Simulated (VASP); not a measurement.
Crystal: ZrSeS.

```xyz
3
Lattice="3.7500 0.0000 0.0000 -1.8750 3.2476 0.0000 0.0000 0.0000 6.2348" Properties=species:S:1:pos:R:3 pbc="T T T"
Zr    0.0000    0.0000    0.0780
Se    1.8750    1.0825    4.6972
S     0.0000    2.1651    1.4596
```

The cell comes from a database or a generator and needn't be the stable form of this composition.

- Program: VASP 6.6.1
- Task: single point
- Functional: PBEsol
- Potentials or basis: VASP PAW PBE potentials, release 64 (Zr_sv, Se, S)
- Cutoff: 520 eV
- k mesh: 8 × 8 × 5
- Occupations: fermi-dirac, width 0.05 eV
- Spin: no spin polarisation

On this cell: pressure -2.3 GPa; largest force 0.160 eV/Å; band gap on the k mesh 0.64 eV, indirect (least direct gap 1.22 eV).

The same run follows on a disturbed copy (atoms moved at random, drawn with an rms of 0.05 Å):

```xyz
3
Lattice="3.7500 0.0000 0.0000 -1.8750 3.2476 0.0000 0.0000 0.0000 6.2348" Properties=species:S:1:pos:R:3 pbc="T T T"
Zr    0.0021   -0.0685    0.0937
Se    1.8580    1.0911    4.7189
S     0.0334    2.1536    1.4401
```

What does the disturbed cell give?

The energy moves by +3.7 meV/atom; pressure -1.2 GPa; largest force 0.288 eV/Å; band gap on the k mesh 0.67 eV, indirect (least direct gap 1.24 eV).

Forces on the atoms (eV/Å):
```
Zr   0.091  0.213 -0.077
Se   0.133 -0.138 -0.086
S   -0.224 -0.075  0.164
```

Stress tensor (GPa, compression positive):
```
-1.93  0.40 -1.08
 0.40 -2.00  0.25
-1.08  0.25  0.23
```

Caveats: the PAW data sets were made with another functional, which shifts forces and pressure a little; an odd mesh through Γ misses points on the zone boundary, where band edges often lie; this functional lacks dispersion, which binds the layers, so the pressure and a relaxed spacing across them are unreliable (some runs).

Time and hardware: of two timed runs behind this (PBEsol single point; inputs of 3 atoms), the shorter took 53 s of wall time and the longer 3.6 min, on one MPI rank of Intel Xeon Platinum 8488C (Sapphire Rapids). Launch command: `mpirun -np 1 vasp_std > vasp.out`. The hosts were shared, so the times are rough.
